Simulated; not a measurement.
**InHg: from the listed structure to its properties**

This session takes InHg and sets out to find the equilibrium cell, compute bands, density of states and charges and compare with the cell as listed.

Computed with an electronic-structure code (DFT PBE, scalar-relativistic, plane waves, PAW, unless a step's input says otherwise).

2 further runs of the same task are left out: 2 that didn't finish.

## 1. The structure to begin with

It takes space group R-3m (No. 166, trigonal). Conventional cell: a = 3.592 Å, b = 3.592 Å, c = 13.072 Å, α = 90.00°, β = 90.00°, γ = 120.00°. In (site symmetry -3m) has 6 Hg at 3.01 Å as nearest neighbours. Hg (site symmetry -3m) is surrounded by 6 In at 3.01 Å.

Coordinates:

```
CELL_PARAMETERS angstrom
1.79600 1.03692 4.35733
-1.79600 1.03692 4.35733
0.00000 -2.07384 4.35733
ATOMIC_POSITIONS crystal
In 0.50000 0.50000 0.50000
Hg 0.00000 0.00000 0.00000
```

The structure comes from the Crystallography Open Database.

## 2. A first look at the start

Input file input.yaml:

```yaml
crystal:
  lattice:
    - [1.796, 1.0369210835, 4.3573333333]
    - [-1.796, 1.0369210835, 4.3573333333]
    - [0.0, -2.0738421669, 4.3573333333]
  atoms:
    - { symbol: In, position: [0.5, 0.5, 0.5] }
    - { symbol: Hg, position: [0.0, 0.0, 0.0] }
basis:
  ecutwfc: 420
kpoints:
  mp_grid: { grid: [6, 6, 6] }
hamiltonian:
  xc: pbe
scf:
  occupations: { method: gaussian, width: 0.1 }
output:
  forces: true
  stress: true
  eigenvalues: true
```

Command:

```
> dft run input.yaml --threads 1 --pin off --max-ram 2560MiB --backend cpu --events-out ev --progress --plain --runs-dir out
```

What it wrote (excerpt; [...] marks lines left out):

```text
Warning: RAYON_NUM_THREADS=1 ignored (pool sized by the plan → 1); use --threads N
[...]
Pseudopotentials: kind: paw
Pseudopotential: In, paw, valence charge 13, recommended cutoff 420 eV (normal), In.paw
Pseudopotential: Hg, paw, valence charge 20, recommended cutoff 420 eV (normal), Hg.paw
Functional definition: PBE
[...]
Crystal: 2 atoms, lattice volume = 48.688 Å³
Basis set: ecut = 420 eV, 921 PW (Γ), exchange–correlation on 72×72×72 points (8 copies of the dense FFT grid, shifted against one another)
Bands: 21, of which v1, the nominal top of the filled ones, is band 17 counted from 1 (16 counted from 0)
Symmetry: 12 space group operations
Space group: R-3m (ITA 166), of the structure as read, at distance tolerance 3.7e-5 Å
k-points: 32 of 216
[...]
SCF iter   1: F=—  HF=-19411.271446 eV  |F-HF|=—  |Δ(HF+E_count)|=         —  Δρ=1.28e-3  dr2=8.68e-4  ethr=1.77e-3  ⟨swp⟩=6.0  Hψ=2911  notcnv=0
[...]
SCF iter   6: F=-19411.272014 eV  HF=-19411.272014 eV  |F-HF|=1.66e-9  |Δ(HF+E_count)|=   2.86e-9  Δρ=3.08e-6  dr2=2.17e-9  ethr=1.41e-10  ⟨swp⟩=3.9  Hψ=2539  notcnv=0
[...]
SCF converged after 6 iterations
Free energy (F): -19411.272014 eV
[...]
E sigma→0 (E₀):  -19411.269685 eV
Entropy (-TS):   -0.004658 eV (-2.329 meV/atom)
Fermi energy:    12.956290 eV
[...]
--- Forces (eV/Å), atoms counted from 1 ---
  atom   1  In    -0.00000000     0.00000000    -0.00000000
  atom   2  Hg    -0.00000000    -0.00000000     0.00000000
[...]
--- Stress (GPa, compression-positive) ---
        3.979471       0.000000       0.000000
        0.000000       3.979471       0.000000
        0.000000       0.000000       4.166159
  P = ⅓ Tr σ = 4.0417 GPa (40.417 kbar)
--- Band table (eV; the first three rows and the last of 32) ---
  k-point 0: bands = ["-102.3833", "-50.8499", "-50.7963", "-50.7963", "-1.8044", "-1.7885", "-1.7885", "-1.7038", "-1.7038", "3.2198", "5.3718", "5.7007", "5.7007", "5.9091", "5.9091", "11.9527", "13.5425", "19.2935", "19.2935", "22.3707", "23.1770"]
[...]
```

It took 2.1 s on 1 thread of Arm Neoverse V1, shared host; peak memory 0.34 GiB.

Read-out: pressure 4.0 GPa, largest force 0.00 eV/Å, gap on this mesh none (metal). By this gap the next run takes a mesh of 15×15×15.

## 3. Relaxing cell and atoms

Changes to input.yaml since step 2:

```diff
@@ -11,3 +11,3 @@
 kpoints:
-  mp_grid: { grid: [6, 6, 6] }
+  mp_grid: { grid: [15, 15, 15] }
 hamiltonian:
@@ -20 +20,6 @@
   eigenvalues: true
+relax:
+  adjacent_minimum: "off"
+  f_tol: 0.005
+  max_steps: 80
+  cell: { stress_tol: 0.05 }
```

Command:

```
> dft run input.yaml --threads 1 --pin off --max-ram 2560MiB --backend cpu --events-out ev --progress --plain --runs-dir out
```

What it wrote:

```text
Warning: RAYON_NUM_THREADS=1 ignored (pool sized by the plan → 1); use --threads N
Engine: dft, aarch64-unknown-linux-gnu
Pseudopotentials: kind: paw
Pseudopotential: In, paw, valence charge 13, recommended cutoff 420 eV (normal), In.paw
Pseudopotential: Hg, paw, valence charge 20, recommended cutoff 420 eV (normal), Hg.paw
Functional definition: PBE
  parameter kappa = 0.804
  parameter beta = 0.06672455060314922
  exchange = pbe_x(kappa = kappa, mu = beta*pi^2/3)
  correlation = pbe_c(beta = beta)
Crystal: 2 atoms, lattice volume = 48.688 Å³
Basis set: ecut = 420 eV, 921 PW (Γ), exchange–correlation on 72×72×72 points (8 copies of the dense FFT grid, shifted against one another)
Bands: 21, of which v1, the nominal top of the filled ones, is band 17 counted from 1 (16 counted from 0)
Symmetry: 12 space group operations
Space group: R-3m (ITA 166), of the structure as read, at distance tolerance 3.7e-5 Å
k-points: 344 of 3375
Non-local potential: In, projectors of the file, l = 0: 2, l = 1: 2, l = 2: 2, l = 3: 2
Non-local potential: Hg, projectors of the file, l = 0: 3, l = 1: 2, l = 2: 2, l = 3: 1
PAW form: soft (Blöchl's): semilocal exchange-correlation on the pseudo side does not see the compensation charge
PAW one-centre angular grid: In, 590 points (default); XC on 64 Gauss nodes
PAW one-centre angular grid: Hg, 590 points (default); XC on 64 Gauss nodes
Initial density: superposition of atomic densities (neutral atoms: chi_scale 0, normalization atom), corrected by the library's trained network
Initial wavefunctions: pseudopotential atomic-orbital guess
Functional: x = pbe(κ = 0.804, μ = 0.2195149727645171), c = pbe(β = 0.06672455060314922)
SCF iter   1: F=—  HF=-19411.246040 eV  |F-HF|=—  |Δ(HF+E_count)|=         —  Δρ=9.64e-4  dr2=5.12e-4  ethr=1.77e-3  ⟨swp⟩=6.0  Hψ=31569  notcnv=0
preconditioner: auto → Kerker (q_TF=auto, 2.557 Å⁻¹)  [metal: Δε(μ)=0.022 eV  Ē_g=14.451 eV  σ=0.100 eV  W_gap=0.12  n_scr=14 (ndim 8)  ℏωp=26.6 eV  f_vac=0.000  D(μ)=0.87/eV (n_scr^D=2)]
SCF iter   2: F=—  HF=-19411.246652 eV  |F-HF|=—  |Δ(HF+E_count)|=   6.12e-4  Δρ=6.55e-4  dr2=2.37e-4  ethr=1.55e-6  ⟨swp⟩=2.6  Hψ=14583  notcnv=0
SCF iter   3: F=—  HF=-19411.246666 eV  |F-HF|=—  |Δ(HF+E_count)|=   1.35e-5  Δρ=1.62e-4  dr2=2.22e-5  ethr=7.19e-7  ⟨swp⟩=2.2  Hψ=8953  notcnv=0
SCF iter   4: F=—  HF=-19411.246664 eV  |F-HF|=—  |Δ(HF+E_count)|=   2.17e-6  Δρ=7.17e-5  dr2=2.56e-6  ethr=6.72e-8  ⟨swp⟩=2.5  Hψ=9494  notcnv=0
SCF iter   5: F=—  HF=-19411.246664 eV  |F-HF|=—  |Δ(HF+E_count)|=   7.53e-7  Δρ=2.16e-5  dr2=1.86e-7  ethr=7.76e-9  ⟨swp⟩=2.0  Hψ=11976  notcnv=0
SCF iter   6: F=-19411.246665 eV  HF=-19411.246665 eV  |F-HF|=2.36e-8  |Δ(HF+E_count)|=   4.37e-8  Δρ=6.75e-6  dr2=1.82e-8  ethr=3.03e-10  ⟨swp⟩=5.8  Hψ=27260  notcnv=0
SCF 1 converged in 6 iterations: F = -19411.246665 eV  dr2 = 1.82e-8
relax step   1: F+E_penalty+E_count = -19411.24666457 eV  Δ(F+E_penalty+E_count) = +0.000e0 eV  max|allowed force component| = 3.997e-29 eV/Å  Δτ_max = 0.0000 Å  P = +4.409 GPa  Ω = 48.688 Å³  (6 SCF iters, dr2 threshold 1.00e-7 eV, accepted)
Crystal: 2 atoms, lattice volume = 54.131 Å³
Basis set: ecut = 420 eV, 1065 PW (Γ), exchange–correlation on 72×72×72 points (8 copies of the dense FFT grid, shifted against one another)
Initial density: handed on by an earlier stage of this run
Initial wavefunctions: those handed on with the density
iter 1 solved again at ethr=9.67e-5 eV; its pass at ethr=3.10e-3 eV (dr2=3.19e-2 eV) is discarded
SCF iter   1: F=—  HF=-19411.324759 eV  |F-HF|=—  |Δ(HF+E_count)|=         —  Δρ=5.94e-3  dr2=3.35e-2  ethr=9.67e-5  ⟨swp⟩=1.0  Hψ=40033  notcnv=0
preconditioner: auto → Kerker (q_TF=auto, 2.512 Å⁻¹)  [metal: Δε(μ)=0.006 eV  Ē_g=13.977 eV  σ=0.100 eV  W_gap=0.03  n_scr=14 (ndim 8)  ℏωp=25.2 eV  f_vac=0.000  D(μ)=0.96/eV (n_scr^D=2)]
SCF iter   2: F=—  HF=-19411.317803 eV  |F-HF|=—  |Δ(HF+E_count)|=   6.96e-3  Δρ=3.09e-3  dr2=1.04e-2  ethr=9.67e-5  ⟨swp⟩=1.1  Hψ=7351  notcnv=0
SCF iter   3: F=—  HF=-19411.315278 eV  |F-HF|=—  |Δ(HF+E_count)|=   2.52e-3  Δρ=9.50e-4  dr2=6.94e-4  ethr=3.15e-5  ⟨swp⟩=2.0  Hψ=9451  notcnv=0
SCF iter   4: F=—  HF=-19411.315190 eV  |F-HF|=—  |Δ(HF+E_count)|=   8.76e-5  Δρ=1.94e-4  dr2=6.01e-5  ethr=2.10e-6  ⟨swp⟩=2.1  Hψ=9313  notcnv=0
SCF iter   5: F=—  HF=-19411.315181 eV  |F-HF|=—  |Δ(HF+E_count)|=   9.39e-6  Δρ=6.77e-5  dr2=4.34e-6  ethr=1.82e-7  ⟨swp⟩=2.1  Hψ=9084  notcnv=0
SCF iter   6: F=—  HF=-19411.315181 eV  |F-HF|=—  |Δ(HF+E_count)|=   7.93e-8  Δρ=2.13e-5  dr2=2.80e-7  ethr=1.32e-8  ⟨swp⟩=2.1  Hψ=9915  notcnv=0
SCF iter   7: F=-19411.315181 eV  HF=-19411.315181 eV  |F-HF|=1.04e-8  |Δ(HF+E_count)|=   1.29e-8  Δρ=6.53e-6  dr2=2.07e-8  ethr=6.06e-10  ⟨swp⟩=5.5  Hψ=30135  notcnv=0
SCF 2 converged in 7 iterations: F = -19411.315181 eV  dr2 = 2.07e-8
relax step   2: F+E_penalty+E_count = -19411.31518094 eV  Δ(F+E_penalty+E_count) = -6.852e-2 eV  max|allowed force component| = 2.125e-28 eV/Å  Δτ_max = 0.0000 Å  P = +0.203 GPa  Ω = 54.131 Å³  energy of the carried Pulay correction = -1.582e-3 eV  (7 SCF iters, dr2 threshold 2.00e-7 eV, accepted)
Crystal: 2 atoms, lattice volume = 54.477 Å³
iter 1 solved again at ethr=3.29e-7 eV; its pass at ethr=3.10e-3 eV (dr2=1.09e-4 eV) is discarded
SCF iter   1: F=—  HF=-19411.315764 eV  |F-HF|=—  |Δ(HF+E_count)|=         —  Δρ=2.82e-4  dr2=8.89e-5  ethr=3.29e-7  ⟨swp⟩=2.8  Hψ=42748  notcnv=0
preconditioner: auto → Kerker (q_TF=auto, 2.510 Å⁻¹)  [metal: Δε(μ)=0.020 eV  Ē_g=13.899 eV  σ=0.100 eV  W_gap=0.11  n_scr=14 (ndim 8)  ℏωp=25.2 eV  f_vac=0.000  D(μ)=0.95/eV (n_scr^D=2)]
SCF iter   2: F=—  HF=-19411.315747 eV  |F-HF|=—  |Δ(HF+E_count)|=   1.69e-5  Δρ=1.57e-4  dr2=3.27e-5  ethr=2.69e-7  ⟨swp⟩=1.0  Hψ=7224  notcnv=0
SCF iter   3: F=—  HF=-19411.315739 eV  |F-HF|=—  |Δ(HF+E_count)|=   8.34e-6  Δρ=4.60e-5  dr2=2.93e-6  ethr=9.92e-8  ⟨swp⟩=2.0  Hψ=9043  notcnv=0
SCF iter   4: F=-19411.315738 eV  HF=-19411.315738 eV  |F-HF|=6.47e-8  |Δ(HF+E_count)|=   6.43e-7  Δρ=1.14e-5  dr2=1.89e-7  ethr=6.06e-10  ⟨swp⟩=3.4  Hψ=27977  notcnv=0
SCF 3 converged in 4 iterations: F = -19411.315738 eV  dr2 = 1.89e-7
relax step   3: F+E_penalty+E_count = -19411.31573833 eV  Δ(F+E_penalty+E_count) = -5.574e-4 eV  max|allowed force component| = 7.889e-31 eV/Å  Δτ_max = 0.0000 Å  P = +0.039 GPa  Ω = 54.477 Å³  energy of the carried Pulay correction = -1.678e-3 eV  (4 SCF iters, dr2 threshold 2.00e-7 eV, accepted)
Crystal: 2 atoms, lattice volume = 54.529 Å³
Basis set: ecut = 420 eV, 1095 PW (Γ), exchange–correlation on 72×72×72 points (8 copies of the dense FFT grid, shifted against one another)
iter 1 solved again at ethr=1.03e-7 eV; its pass at ethr=3.10e-3 eV (dr2=3.40e-5 eV) is discarded
SCF iter   1: F=—  HF=-19411.316216 eV  |F-HF|=—  |Δ(HF+E_count)|=         —  Δρ=2.24e-4  dr2=3.27e-5  ethr=1.03e-7  ⟨swp⟩=2.1  Hψ=44375  notcnv=0
preconditioner: auto → Kerker (q_TF=auto, 2.509 Å⁻¹)  [metal: Δε(μ)=0.012 eV  Ē_g=13.905 eV  σ=0.100 eV  W_gap=0.07  n_scr=14 (ndim 8)  ℏωp=25.1 eV  f_vac=0.000  D(μ)=0.92/eV (n_scr^D=2)]
SCF iter   2: F=—  HF=-19411.316212 eV  |F-HF|=—  |Δ(HF+E_count)|=   4.06e-6  Δρ=1.38e-4  dr2=1.47e-5  ethr=9.91e-8  ⟨swp⟩=1.0  Hψ=7224  notcnv=0
SCF iter   3: F=—  HF=-19411.316209 eV  |F-HF|=—  |Δ(HF+E_count)|=   2.84e-6  Δρ=2.70e-5  dr2=1.16e-6  ethr=4.47e-8  ⟨swp⟩=2.3  Hψ=9519  notcnv=0
SCF iter   4: F=—  HF=-19411.316209 eV  |F-HF|=—  |Δ(HF+E_count)|=   2.06e-7  Δρ=9.73e-6  dr2=1.15e-7  ethr=3.52e-9  ⟨swp⟩=2.0  Hψ=8087  notcnv=0
SCF iter   5: F=-19411.316209 eV  HF=-19411.316209 eV  |F-HF|=8.15e-10  |Δ(HF+E_count)|=   3.02e-9  Δρ=3.44e-6  dr2=7.89e-9  ethr=1.56e-10  ⟨swp⟩=4.3  Hψ=24573  notcnv=0
SCF 4 converged in 5 iterations: F = -19411.316209 eV  dr2 = 7.89e-9
relax step   4: F+E_penalty+E_count = -19411.31620908 eV  Δ(F+E_penalty+E_count) = -4.708e-4 eV  max|allowed force component| = 5.890e-29 eV/Å  Δτ_max = 0.0000 Å  P = +0.045 GPa  Ω = 54.529 Å³  energy of the carried Pulay correction = -1.694e-3 eV  (5 SCF iters, dr2 threshold 5.15e-8 eV, accepted)
Crystal: 2 atoms, lattice volume = 54.652 Å³
iter 1 solved again at ethr=4.32e-7 eV; its pass at ethr=3.10e-3 eV (dr2=1.43e-4 eV) is discarded
SCF iter   1: F=—  HF=-19411.316278 eV  |F-HF|=—  |Δ(HF+E_count)|=         —  Δρ=1.23e-4  dr2=1.39e-5  ethr=4.32e-7  ⟨swp⟩=2.6  Hψ=39922  notcnv=0
preconditioner: auto → Kerker (q_TF=auto, 2.508 Å⁻¹)  [metal: Δε(μ)=0.017 eV  Ē_g=13.904 eV  σ=0.100 eV  W_gap=0.10  n_scr=14 (ndim 8)  ℏωp=25.1 eV  f_vac=0.000  D(μ)=0.91/eV (n_scr^D=2)]
SCF iter   2: F=—  HF=-19411.316276 eV  |F-HF|=—  |Δ(HF+E_count)|=   1.89e-6  Δρ=8.15e-5  dr2=6.98e-6  ethr=4.23e-8  ⟨swp⟩=1.3  Hψ=7567  notcnv=0
SCF iter   3: F=—  HF=-19411.316275 eV  |F-HF|=—  |Δ(HF+E_count)|=   1.62e-6  Δρ=1.83e-5  dr2=3.44e-7  ethr=2.12e-8  ⟨swp⟩=2.4  Hψ=9482  notcnv=0
SCF iter   4: F=—  HF=-19411.316275 eV  |F-HF|=—  |Δ(HF+E_count)|=   7.36e-8  Δρ=8.08e-6  dr2=5.54e-8  ethr=1.04e-9  ⟨swp⟩=2.0  Hψ=11445  notcnv=0
SCF iter   5: F=-19411.316275 eV  HF=-19411.316275 eV  |F-HF|=1.06e-9  |Δ(HF+E_count)|=   2.08e-9  Δρ=3.02e-6  dr2=6.26e-9  ethr=5.00e-11  ⟨swp⟩=4.7  Hψ=24337  notcnv=0
SCF 5 converged in 5 iterations: F = -19411.316275 eV  dr2 = 6.26e-9
relax step   5: F+E_penalty+E_count = -19411.31627479 eV  Δ(F+E_penalty+E_count) = -6.572e-5 eV  max|allowed force component| = 6.311e-29 eV/Å  Δτ_max = 0.0000 Å  P = +0.010 GPa  Ω = 54.652 Å³  energy of the carried Pulay correction = -1.728e-3 eV  (5 SCF iters, dr2 threshold 1.65e-8 eV, accepted)
Initial wavefunctions: pseudopotential atomic-orbital guess (no wavefunctions were taken with the density)
iter 1 solved again at ethr=4.10e-8 eV; its pass at ethr=3.10e-3 eV (dr2=1.35e-5 eV) is discarded
SCF iter   1: F=—  HF=-19411.317095 eV  |F-HF|=—  |Δ(HF+E_count)|=         —  Δρ=3.70e-4  dr2=5.40e-6  ethr=4.10e-8  ⟨swp⟩=3.7  Hψ=50848  notcnv=0
SCF iter   2: F=—  HF=-19411.317495 eV  |F-HF|=—  |Δ(HF+E_count)|=   4.01e-4  Δρ=1.87e-4  dr2=1.22e-6  ethr=1.64e-8  ⟨swp⟩=2.3  Hψ=10500  notcnv=0
SCF iter   3: F=—  HF=-19411.317632 eV  |F-HF|=—  |Δ(HF+E_count)|=   1.37e-4  Δρ=2.54e-5  dr2=5.03e-8  ethr=3.70e-9  ⟨swp⟩=2.0  Hψ=11516  notcnv=0
SCF iter   4: F=—  HF=-19411.317634 eV  |F-HF|=—  |Δ(HF+E_count)|=   1.96e-6  Δρ=2.08e-6  dr2=9.24e-10  ethr=1.53e-10  ⟨swp⟩=2.4  Hψ=10986  notcnv=0
SCF iter   5: F=—  HF=-19411.317634 eV  |F-HF|=—  |Δ(HF+E_count)|=   1.70e-8  Δρ=4.29e-7  dr2=1.59e-10  ethr=2.80e-12  ⟨swp⟩=2.5  Hψ=11892  notcnv=0
SCF iter   6: F=—  HF=-19411.317634 eV  |F-HF|=—  |Δ(HF+E_count)|=  1.09e-11  Δρ=1.75e-7  dr2=3.73e-11  ethr=1.00e-12  ⟨swp⟩=2.0  Hψ=11448  notcnv=0
SCF iter   7: F=-19411.317634 eV  HF=-19411.317634 eV  |F-HF|=3.64e-12  |Δ(HF+E_count)|=    0.00e0  Δρ=5.06e-8  dr2=2.62e-12  ethr=1.00e-12  ⟨swp⟩=5.6  Hψ=28189  notcnv=0
SCF 6 converged in 7 iterations: F = -19411.317634 eV  dr2 = 2.62e-12
relax step   6: F+E_penalty+E_count = -19411.31763382 eV  Δ(F+E_penalty+E_count) = -1.359e-3 eV  max|allowed force component| = 1.430e-28 eV/Å  Δτ_max = 0.0000 Å  P = -0.008 GPa  Ω = 54.652 Å³  stress off target by 8.43e-3 GPa  SCF on the basis re-selected at this cell (its energy is not comparable with the rows above)  (7 SCF iters)
basis re-selected at this cell: Δ(F+E_penalty+E_count) = -1.359e-3 eV, ΔP = -0.018 GPa vs the last step (what re-selecting the basis moved, of the pressure what is left beyond the Pulay correction that the steps carried, after the strain that the cell walked since its last selection, with what the two solves' SCF thresholds leave and, on support functions, any second-order correction that the steps lacked; it is no measure of the basis error at this ecutwfc). This SCF's stress stands 8.43e-3 GPa from its target on what of the cell is left free (relax.cell.stress_tol is 5.00e-2 GPa) and its largest allowed force component is 1.43e-28 eV/Å (relax.f_tol is 5.00e-3 eV/Å): within both
SCF converged after 7 iterations
Free energy (F): -19411.317634 eV
Harris-Foulkes:  -19411.317634 eV  (|F-HF|=3.64e-12)
Internal energy: -19411.313071 eV  (E = F + TS)
E sigma→0 (E₀):  -19411.315352 eV
Entropy (-TS):   -0.004563 eV (-2.281 meV/atom)
Fermi energy:    11.059262 eV
--- Per-component energies (eV) ---
  E_band       = -480.161190
  E_kinetic    = 844.762780
  E_local      = -4023.873149  (includes V_loc(G=0)·N_el)
  E_nonlocal   = 437.668256
  E_hartree    = 1682.224500
  E_xc         = -436.446872
  E_vxc        = -362.249205  (∫ρ·V_xc dr)
  E_paw        = -14096.529622  (= ΣΔE_a)
  E_vpaw       = -740.919799  (= ΣTr[D̂ρ^β])
  E_aug_tail   = 0.000949  (compensation charges beyond the density's cutoff)
  E_ewald      = -3819.119913
  E_smearing   = -0.004563  (= −TS)
  E_closure    = 0.000000  (closes the sum)
  Σ components = -19411.317634   (vs F -19411.317634, Δ=0.00e0)
--- Forces (eV/Å), atoms counted from 1 ---
  atom   1  In    -0.00000000     0.00000000     0.00000000
  atom   2  Hg     0.00000000     0.00000000    -0.00000000
  max |Σ_I F_I| component: 2.52e-28 eV/Å
--- Stress (GPa, compression-positive) ---
       -0.008428       0.000000       0.000000
        0.000000      -0.008428       0.000000
       -0.000000       0.000000      -0.008332
  P = ⅓ Tr σ = -0.0084 GPa (-0.084 kbar)
--- Band table (eV; the first three rows and the last of 344) ---
  k-point 0: bands = ["-104.0116", "-52.4694", "-52.4308", "-52.4308", "-3.5414", "-3.5390", "-3.5390", "-3.4811", "-3.4811", "2.1570", "3.8795", "4.0995", "4.0995", "4.2388", "4.2388", "10.5425", "11.5133", "16.6385", "16.6385", "20.2504", "20.6200"]
  k-point 1: bands = ["-104.0116", "-52.4694", "-52.4309", "-52.4309", "-3.5409", "-3.5368", "-3.5343", "-3.4830", "-3.4807", "2.2267", "3.8946", "4.0902", "4.1145", "4.2177", "4.2311", "10.5025", "11.6614", "16.1129", "16.5665", "19.8606", "20.0745"]
  k-point 2: bands = ["-104.0116", "-52.4693", "-52.4312", "-52.4309", "-3.5446", "-3.5257", "-3.5216", "-3.4884", "-3.4792", "2.4331", "3.9294", "4.0719", "4.1542", "4.1634", "4.2121", "10.4170", "12.0347", "14.9976", "16.3846", "18.8331", "19.3660"]
  k-point 343: bands = ["-104.0116", "-52.4694", "-52.4309", "-52.4309", "-3.5300", "-3.5234", "-3.5187", "-3.4689", "-3.4655", "3.7881", "3.9049", "4.0351", "4.1009", "4.2068", "4.4720", "4.7690", "16.4807", "17.1134", "18.1160", "19.1647", "19.9319"]
--- Relaxed structure (5 steps of the walk, 5 accepted, 1 SCFs on fresh bases) ---
  F+E_penalty+E_count = -19411.31763382 eV   max|allowed force component| = 1.430e-28 eV/Å   (the final SCF, on the basis selected at the relaxed cell)
  cell:  # Å, volume = 54.6515 Å³
    - [1.8836240529649777, 1.0875108540483918, 4.446550456234307]
    - [-1.8836240529649777, 1.0875108540483918, 4.446550456234307]
    - [1.2021007427572752e-34, -2.17502170804576, 4.4465504562467855]
  atoms:
    - { symbol: In, position: [0.4999999999999999, 0.4999999999999999, 0.4999999999999999] }
    - { symbol: Hg, position: [-3.1430925244985572e-34, -3.1430925244985572e-34, -3.1430925245743363e-34] }
```

Wall time 2 min (1 thread of Arm Neoverse V1, shared host); peak memory 0.59 GiB.

Step by step:

```
step  E - E(step 1) (eV/cell)  largest force component (eV/Å)  pressure (GPa)  volume (Å³)
   1                   0.0000                          0.0000            4.41        48.69
   2                  -0.0685                          0.0000            0.20        54.13
   3                  -0.0691                          0.0000            0.04        54.48
   4                  -0.0695                          0.0000            0.04        54.53
   5                  -0.0696                          0.0000            0.01        54.65
   6                  -0.0710                          0.0000           -0.01        54.65
```

Step 1 is the start. Step 6 repeats the geometry before it on a plane-wave basis chosen anew for that cell, so its energy need not be comparable with the rows above.

Lengths and angles in the start's conventional setting:

|  | before | after | change |
| --- | --- | --- | --- |
| a (Å) | 3.592 | 3.767 | +4.9 % |
| b (Å) | 3.592 | 3.767 | +4.9 % |
| c (Å) | 13.072 | 13.340 | +2.0 % |
| volume (Å³/atom) | 24.34 | 27.33 | +12.2 % |
| shortest distance (Å) | 3.008 | 3.110 | +3.4 % |
| space group (0.01 Å) | R-3m | R-3m | same |

The run keeps the 12 symmetry operations of the start, so it could not have lowered the symmetry.

(Part 1 of 2 ends here.)
